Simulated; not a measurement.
input.yaml

```yaml
crystal:
  lattice:
    - [2.896645517, -0.0107507945, -0.0073983962]
    - [-1.4576332196, 2.527609355, 0.0013465547]
    - [-0.0072448, -0.0026602, 2.8635072]
  atoms:
    - { symbol: W, position: [0.3632936375, 0.689189332, 0.5220706714] }
    - { symbol: "N", position: [-0.0299603042, -0.0225226653, -0.0220706714] }
basis:
  ecutwfc: 420
kpoints:
  mp_grid: { grid: [14, 14, 12] }
hamiltonian:
  xc: pbe
scf:
  occupations: { method: gaussian, width: 0.1 }
output:
  forces: true
  stress: true
  eigenvalues: true
```

Launched with
```bash
dft run input.yaml --threads 1 --pin off --max-ram 1331MiB --backend cpu --events-out ev --progress --plain --runs-dir out
```

Computed with DFT PBE, scalar-relativistic, plane waves, PAW.

Abridged output (final results; tables in files aren't shown):

```
SCF 1 converged in 6 iterations: F = -10768.758167 eV  dr2 = 9.46e-9
SCF converged after 6 iterations
Free energy (F): -10768.758167 eV
Harris-Foulkes:  -10768.758167 eV  (|F-HF|=5.56e-9)
Internal energy: -10768.752588 eV  (E = F + TS)
E sigma→0 (E₀):  -10768.755377 eV
Entropy (-TS):   -0.005579 eV (-2.789 meV/atom)
Fermi energy:    22.262529 eV
--- Per-component energies (eV) ---
  E_band       = -53.765781
  E_kinetic    = 584.279449
  E_local      = -726.869468  (includes V_loc(G=0)·N_el)
  E_nonlocal   = 45.896095
  E_hartree    = 251.698323
  E_xc         = -327.698258
  E_vxc        = -316.164431  (∫ρ·V_xc dr)
  E_paw        = -8689.847184  (= ΣΔE_a)
  E_vpaw       = -144.305199  (= ΣTr[D̂ρ^β])
  E_aug_tail   = 0.000043  (compensation charges beyond the density's cutoff)
  E_ewald      = -1906.211588
  E_smearing   = -0.005579  (= −TS)
--- Forces (eV/Å), atoms counted from 1 ---
  atom   1  W     -1.11612259    -1.05417025    -1.21597680
  atom   2  N      1.11612506     1.05417196     1.21595551
--- Stress (GPa, compression-positive) ---
        4.701876       6.642393       7.800602
        6.642393      -4.863017       5.679159
        7.800602       5.679160      12.529940
  P = ⅓ Tr σ = 4.1229 GPa (41.229 kbar)
--- Band table (eV; the first three rows and the last of 1180) ---
  k-point 0: bands = ["-53.3318", "-17.5732", "-17.2183", "-17.1478", "2.9982", "15.4971", "15.8919", "16.4923", "18.4371", "22.3775", "23.4083", "23.8220", "24.4623", "24.9298"]
  k-point 1: bands = ["-53.3292", "-17.6237", "-17.2139", "-17.1440", "3.1341", "15.2893", "15.9666", "16.4434", "18.5923", "22.0201", "23.1999", "23.5839", "24.8276", "25.1967"]
  k-point 2: bands = ["-53.3223", "-17.7599", "-17.2015", "-17.1336", "3.5192", "14.5885", "16.2024", "16.3980", "19.1438", "21.2756", "22.4133", "23.9258", "24.7734", "25.8630"]
  k-point 1179: bands = ["-53.2370", "-18.1031", "-17.8897", "-17.3003", "5.1217", "13.2419", "14.4459", "15.1658", "20.2172", "24.0556", "25.1022", "25.6028", "27.4065", "30.0383"]
```

Self-consistency was reached.

Spin–orbit coupling is left out, which can shift energies with elements as heavy as these. Spin polarisation was left out, and a magnetic state may lie lower.

Cost: the PBE single point behind this (2 atoms in its input) needed 30 s of wall time on one thread (processor not recorded). The program was a development build.
